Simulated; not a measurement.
# TaRu (P4/mmm): further runs

The runs below take TaRu through single point, equation of state, with PBEsol.

Program: an electronic-structure code. These are calculated values, not measurements. Logs are shortened: lines on timing, memory, paths and dates and some standing lists are left out, and cuts for length are marked.

## Step 1: Starting point

Symmetry: P4/mmm, No. 123, tetragonal system. Conventional cell: a = 3.053 Å, b = 3.053 Å, c = 3.389 Å, α = 90.00°, β = 90.00°, γ = 90.00°. Around Ta (site symmetry 4/mmm) lie 8 Ru at 2.74 Å and 4 Ta at 3.05 Å. Ru (site symmetry 4/mmm) is surrounded by 8 Ta at 2.74 Å and 4 Ru at 3.05 Å.

## Step 2: Single point, PBEsol, 14.85 Å³/atom (volume scaled by 0.94)

Input file input.yaml:

```yaml
crystal:
  lattice:
    - [2.9906763899, 0.0, 0.0]
    - [0.0, 2.9906763899, 0.0]
    - [0.0, 0.0, 3.3198173224]
  atoms:
    - { symbol: Ta, position: [0.5, 0.5, 0.5] }
    - { symbol: Ru, position: [0.0, 0.0, 0.0] }
hamiltonian:
  xc: pbesol
  pseudopotentials: { kind: paw }
kpoints:
  mp_grid: { grid: [9, 9, 8] }
scf:
  occupations: { method: fermi_dirac, width: 0.05 }
output:
  forces: true
  stress: true
  eigenvalues: true
```

Potentials or basis: built-in PAW.

Launch:

```
$ dft run input.yaml --threads 2 --pin off --max-ram 5632MiB --backend cpu --events-out ev --progress --plain --runs-dir out
```

Log:

```text
Warning: RAYON_NUM_THREADS=2 ignored (pool sized by the plan → 2); use --threads N
Engine: dft, x86_64-unknown-linux-gnu
Pseudopotentials: kind: paw
Pseudopotential: Ta, paw, valence charge 13, recommended cutoff 420 eV (normal), Ta.paw
Pseudopotential: Ru, paw, valence charge 16, recommended cutoff 420 eV (normal), Ru.paw
Functional definition: PBEsol
  exchange = pbesol_x
  correlation = pbesol_c
Crystal: 2 atoms, lattice volume = 29.693 Å³
Basis set: ecut = 420 eV, 559 PW (Γ), exchange–correlation on 40×40×48 points (8 copies of the dense FFT grid, shifted against one another)
Bands: 19, of which v1, the nominal top of the filled ones, is band 15 counted from 1 (14 counted from 0)
Symmetry: 16 space group operations
Space group: P4/mmm (ITA 123), of the structure as read, at distance tolerance 3.1e-5 Å
k-points: 75 of 648
Non-local potential: Ta, projectors of the file, l = 0: 3, l = 1: 2, l = 2: 2, l = 3: 1
Non-local potential: Ru, projectors of the file, l = 0: 3, l = 1: 2, l = 2: 2, l = 3: 1
PAW form: soft (Blöchl's): semilocal exchange-correlation on the pseudo side does not see the compensation charge
PAW frozen core: Ta, regenerated for the run's functional, and the local potential with it (the file was generated under x = pbe(κ = 0.804, μ = 0.2195149727645171), c = pbe(β = 0.06672455060314922))
PAW frozen core: Ru, regenerated for the run's functional, and the local potential with it (the file was generated under x = pbe(κ = 0.804, μ = 0.2195149727645171), c = pbe(β = 0.06672455060314922))
PAW one-centre angular grid: Ta, 590 points (default); XC on 64 Gauss nodes
PAW one-centre angular grid: Ru, 590 points (default); XC on 64 Gauss nodes
Initial density: superposition of atomic densities (neutral atoms: chi_scale 0, normalization atom), corrected by the library's trained network
Initial wavefunctions: pseudopotential atomic-orbital guess
Functional: x = pbesol(κ = 0.804, μ = 0.12345679012345678), c = pbesol(β = 0.046)
SCF iter   1: F=—  HF=-15623.547766 eV  |F-HF|=—  |Δ(HF+E_count)|=         —  Δρ=1.18e-2  dr2=4.56e-2  ethr=1.77e-3  ⟨swp⟩=5.5  Hψ=6232  notcnv=0
preconditioner: auto → none  [metal: Δε(μ)=0.014 eV  Ē_g=5.985 eV  σ=0.050 eV  W_gap=0.07  n_scr=6 (ndim 8)  ℏωp=24.6 eV  f_vac=0.000  D(μ)=2.57/eV (n_scr^D=28)  sad-step TF]
SCF iter   2: F=—  HF=-15623.542743 eV  |F-HF|=—  |Δ(HF+E_count)|=   5.02e-3  Δρ=6.21e-3  dr2=1.49e-2  ethr=1.57e-4  ⟨swp⟩=1.6  Hψ=2203  notcnv=0
SCF iter   3: F=—  HF=-15623.540500 eV  |F-HF|=—  |Δ(HF+E_count)|=   2.24e-3  Δρ=7.40e-4  dr2=1.59e-4  ethr=5.15e-5  ⟨swp⟩=2.3  Hψ=2090  notcnv=0
SCF iter   4: F=—  HF=-15623.540487 eV  |F-HF|=—  |Δ(HF+E_count)|=   1.29e-5  Δρ=1.50e-4  dr2=7.04e-6  ethr=5.49e-7  ⟨swp⟩=2.1  Hψ=2156  notcnv=0
SCF iter   5: F=—  HF=-15623.540485 eV  |F-HF|=—  |Δ(HF+E_count)|=   1.59e-6  Δρ=4.10e-5  dr2=3.78e-7  ethr=2.43e-8  ⟨swp⟩=2.7  Hψ=2517  notcnv=0
SCF iter   6: F=-15623.540485 eV  HF=-15623.540485 eV  |F-HF|=4.62e-10  |Δ(HF+E_count)|=   9.69e-8  Δρ=4.26e-6  dr2=1.56e-9  ethr=3.45e-10  ⟨swp⟩=4.7  Hψ=5471  notcnv=0
SCF 1 converged in 6 iterations: F = -15623.540485 eV  dr2 = 1.56e-9
SCF converged after 6 iterations
Free energy (F): -15623.540485 eV
Harris-Foulkes:  -15623.540485 eV  (|F-HF|=4.62e-10)
Internal energy: -15623.519657 eV  (E = F + TS)
E sigma→0 (E₀):  -15623.530071 eV
Entropy (-TS):   -0.020828 eV (-10.414 meV/atom)
Fermi energy:    22.908497 eV
--- Per-component energies (eV) ---
  E_band       = -132.144190
  E_kinetic    = 885.491310
  E_local      = -1828.025808  (includes V_loc(G=0)·N_el)
  E_nonlocal   = 362.887908
  E_hartree    = 615.610922
  E_xc         = -408.524121
  E_vxc        = -445.187588  (∫ρ·V_xc dr)
  E_paw        = -11672.655983  (= ΣΔE_a)
  E_vpaw       = -338.531546  (= ΣTr[D̂ρ^β])
  E_aug_tail   = -0.000051  (compensation charges beyond the density's cutoff)
  E_ewald      = -3578.770775
  E_core_change = 0.466942  (= ΣΔE_core)
  E_smearing   = -0.020828  (= −TS)
  E_closure    = 0.000000  (closes the sum)
  Σ components = -15623.540485   (vs F -15623.540485, Δ=0.00e0)
--- Forces (eV/Å), atoms counted from 1 ---
  atom   1  Ta     0.00000000     0.00000000     0.00000000
  atom   2  Ru     0.00000000     0.00000000     0.00000000
  max |Σ_I F_I| component: 2.21e-29 eV/Å
--- Stress (GPa, compression-positive) ---
       12.570767       0.000000       0.000000
        0.000000      12.570767       0.000000
        0.000000       0.000000      13.168788
  P = ⅓ Tr σ = 12.7701 GPa (127.701 kbar)
--- Band table (eV; the first three rows and the last of 75) ---
  k-point 0: bands = ["-50.0960", "-45.3209", "-20.1585", "-20.0709", "-20.0709", "-11.7775", "-11.6124", "-11.6124", "13.8636", "16.4709", "16.7242", "20.2984", "20.2984", "21.2421", "23.3250", "24.7892", "27.5789", "27.7070", "27.7070"]
  k-point 1: bands = ["-50.0949", "-45.3209", "-20.1645", "-20.0686", "-20.0686", "-11.8164", "-11.6152", "-11.6152", "14.1869", "16.7027", "16.8840", "20.3509", "20.3509", "21.3320", "22.9288", "24.7428", "26.8344", "26.8344", "27.3796"]
  k-point 2: bands = ["-50.0922", "-45.3209", "-20.1790", "-20.0630", "-20.0630", "-11.9092", "-11.6217", "-11.6217", "15.0847", "17.2852", "17.3498", "20.5149", "20.5149", "21.5703", "21.9462", "24.4211", "25.3650", "25.3650", "26.8881"]
  k-point 74: bands = ["-50.0572", "-45.2624", "-20.2355", "-20.2336", "-20.1693", "-12.1114", "-12.1069", "-11.9213", "18.7510", "18.9378", "19.2503", "19.7121", "20.0262", "20.0801", "22.4643", "23.3244", "26.8614", "28.0461", "31.2187"]
```

Wall time 7.4 s (2 threads of Intel Xeon at 2.50GHz (Skylake/Cascade Lake), shared host); peak memory 0.36 GiB.

Results:

```
Free energy            : -15623.5405 eV
Pressure               : 12.8 GPa
Band gap on the k mesh : none (metal or under the smearing width)
```

Caveat: the PAW data sets come from PBE, with cores solved anew for the run's functional, which leaves a small shift of forces and pressure.

## Step 3: Single point, PBEsol, 15.16 Å³/atom (volume scaled by 0.96)

Edit input.yaml of step 2 so:

```diff
@@ -2,5 +2,5 @@
   lattice:
-    - [2.9906763899, 0.0, 0.0]
-    - [0.0, 2.9906763899, 0.0]
-    - [0.0, 0.0, 3.3198173224]
+    - [3.0117381852, 0.0, 0.0]
+    - [0.0, 3.0117381852, 0.0]
+    - [0.0, 0.0, 3.343197088]
   atoms:
@@ -19 +19,5 @@
   eigenvalues: true
+  write_density: true
+  write_potential: true
+  elf: true
+  volumetric_format: npy
```

Potentials or basis: built-in PAW.

Launch:

```
$ dft run input.yaml --threads 2 --pin off --max-ram 5632MiB --backend cpu --events-out ev --progress --plain --runs-dir out
```

Run time: 7.1 s. Hardware: 2 threads of Intel Xeon at 2.50GHz (Skylake/Cascade Lake), shared host; peak memory 0.36 GiB.

Results (log left out):

```yaml
Free_energy: -15623.5776 eV
Pressure: 6.2 GPa
Band_gap_on_the_k_mesh: none (metal or under the smearing width)
```

Caveat: the PAW data sets come from PBE, with cores solved anew for the run's functional, which leaves a small shift of forces and pressure.

## Step 4: Single point, PBEsol, 15.48 Å³/atom (volume scaled by 0.98)

Input file input.yaml:

```yaml
crystal:
  lattice:
    - [3.0325094497, 0.0, 0.0]
    - [0.0, 3.0325094497, 0.0]
    - [0.0, 0.0, 3.3662543482]
  atoms:
    - { symbol: Ta, position: [0.5, 0.5, 0.5] }
    - { symbol: Ru, position: [0.0, 0.0, 0.0] }
hamiltonian:
  xc: pbesol
  pseudopotentials: { kind: paw }
kpoints:
  mp_grid: { grid: [9, 9, 8] }
scf:
  occupations: { method: fermi_dirac, width: 0.05 }
output:
  forces: true
  stress: true
  eigenvalues: true
```

Launch:

```
$ dft run input.yaml --threads 2 --pin off --max-ram 5632MiB --backend cpu --events-out ev --progress --plain --runs-dir out
```

It took 6.1 s on 2 threads of Intel Xeon at 2.50GHz (Skylake/Cascade Lake), shared host; peak memory 0.36 GiB.

The run converged. Its results:

| Property | Result |
| --- | --- |
| Free energy | -15623.5901 eV |
| Pressure | 0.3 GPa |
| Band gap on the k mesh | none (metal or under the smearing width) |

Caveat: the PAW data sets come from PBE, with cores solved anew for the run's functional, which leaves a small shift of forces and pressure.

## Step 5: Single point, PBEsol, 15.79 Å³/atom

Edit input.yaml of step 4 so:

```diff
@@ -2,5 +2,5 @@
   lattice:
-    - [3.0325094497, 0.0, 0.0]
-    - [0.0, 3.0325094497, 0.0]
-    - [0.0, 0.0, 3.3662543482]
+    - [3.053, 0.0, 0.0]
+    - [0.0, 3.053, 0.0]
+    - [0.0, 0.0, 3.389]
   atoms:
```

Launch:

```
$ dft run input.yaml --threads 2 --pin off --max-ram 5632MiB --backend cpu --events-out ev --progress --plain --runs-dir out
```

Run time: 7.7 s. Hardware: 2 threads of Intel Xeon at 2.50GHz (Skylake/Cascade Lake), shared host; peak memory 0.36 GiB.

Results (log left out):

```yaml
Free_energy: -15623.5804 eV
Pressure: -5.1 GPa
Band_gap_on_the_k_mesh: none (metal or under the smearing width)
```

Caveat: the PAW data sets come from PBE, with cores solved anew for the run's functional, which leaves a small shift of forces and pressure.

## Step 6: Single point, PBEsol, 16.11 Å³/atom (volume scaled by 1.02)

Edit input.yaml of step 5 so:

```diff
@@ -2,5 +2,5 @@
   lattice:
-    - [3.053, 0.0, 0.0]
-    - [0.0, 3.053, 0.0]
-    - [0.0, 0.0, 3.389]
+    - [3.0732191323, 0.0, 0.0]
+    - [0.0, 3.0732191323, 0.0]
+    - [0.0, 0.0, 3.4114443627]
   atoms:
@@ -19 +19,5 @@
   eigenvalues: true
+  write_density: true
+  write_potential: true
+  elf: true
+  volumetric_format: npy
```

Potentials or basis: built-in PAW.

Launch:

```
$ dft run input.yaml --threads 2 --pin off --max-ram 5632MiB --backend cpu --events-out ev --progress --plain --runs-dir out
```

Wall time 8.4 s (2 threads of Intel Xeon at 2.50GHz (Skylake/Cascade Lake), shared host); peak memory 0.37 GiB.

Results (log left out):

```
Free energy            : -15623.5509 eV
Pressure               : -9.8 GPa
Band gap on the k mesh : none (metal or under the smearing width)
```

Caveat: the PAW data sets come from PBE, with cores solved anew for the run's functional, which leaves a small shift of forces and pressure.

## Step 7: Single point, PBEsol, 16.43 Å³/atom (volume scaled by 1.04)

Input file input.yaml:

```yaml
crystal:
  lattice:
    - [3.0931756599, 0.0, 0.0]
    - [0.0, 3.0931756599, 0.0]
    - [0.0, 0.0, 3.4335972195]
  atoms:
    - { symbol: Ta, position: [0.5, 0.5, 0.5] }
    - { symbol: Ru, position: [0.0, 0.0, 0.0] }
hamiltonian:
  xc: pbesol
  pseudopotentials: { kind: paw }
kpoints:
  mp_grid: { grid: [9, 9, 8] }
scf:
  occupations: { method: fermi_dirac, width: 0.05 }
output:
  forces: true
  stress: true
  eigenvalues: true
```

Launch:

```
$ dft run input.yaml --threads 2 --pin off --max-ram 5632MiB --backend cpu --events-out ev --progress --plain --runs-dir out
```

Run time: 10 s. Hardware: 2 threads of Intel Xeon at 2.50GHz (Skylake/Cascade Lake), shared host; peak memory 0.37 GiB.

It converged, with:

```
Free energy            : -15623.5035 eV
Pressure               : -14.1 GPa
Band gap on the k mesh : none (metal or under the smearing width)
```

Caveat: the PAW data sets come from PBE, with cores solved anew for the run's functional, which leaves a small shift of forces and pressure.

## Step 8: Single point, PBEsol, 16.74 Å³/atom (volume scaled by 1.06)

Edit input.yaml of step 7 so:

```diff
@@ -2,5 +2,5 @@
   lattice:
-    - [3.0931756599, 0.0, 0.0]
-    - [0.0, 3.0931756599, 0.0]
-    - [0.0, 0.0, 3.4335972195]
+    - [3.1128779469, 0.0, 0.0]
+    - [0.0, 3.1128779469, 0.0]
+    - [0.0, 0.0, 3.4554678552]
   atoms:
```

Launch:

```
$ dft run input.yaml --threads 2 --pin off --max-ram 5632MiB --backend cpu --events-out ev --progress --plain --runs-dir out
```

It took 9 s on 2 threads of Intel Xeon at 2.50GHz (Skylake/Cascade Lake), shared host; peak memory 0.36 GiB.

Results (log left out):

```
Free energy            : -15623.4401 eV
Pressure               : -18.0 GPa
Band gap on the k mesh : none (metal or under the smearing width)
```

Caveat: the PAW data sets come from PBE, with cores solved anew for the run's functional, which leaves a small shift of forces and pressure.

## Step 9: Equation of state, PBEsol

Potentials or basis: built-in PAW.

This step only gathers the single runs of the series.

Results:

```
Equilibrium volume                        : 15.49 Å³/atom
Bulk modulus at fixed shape and positions : 274 GPa
Pressure derivative of the bulk modulus   : 4.3
```

Energy against volume, from the lowest point:
```csv
volume (Å³/atom),energy (meV/atom)
14.846,24.79
15.162,6.23
15.478,0.00
15.794,4.83
16.110,19.60
16.426,43.29
16.742,74.98
```

Caveat: the cell was scaled at fixed shape and fractional positions, which overstates the stiffness of a crystal with free parameters, most of all of layers and chains. Spin-orbit coupling is left out, which matters for the levels of Ta.
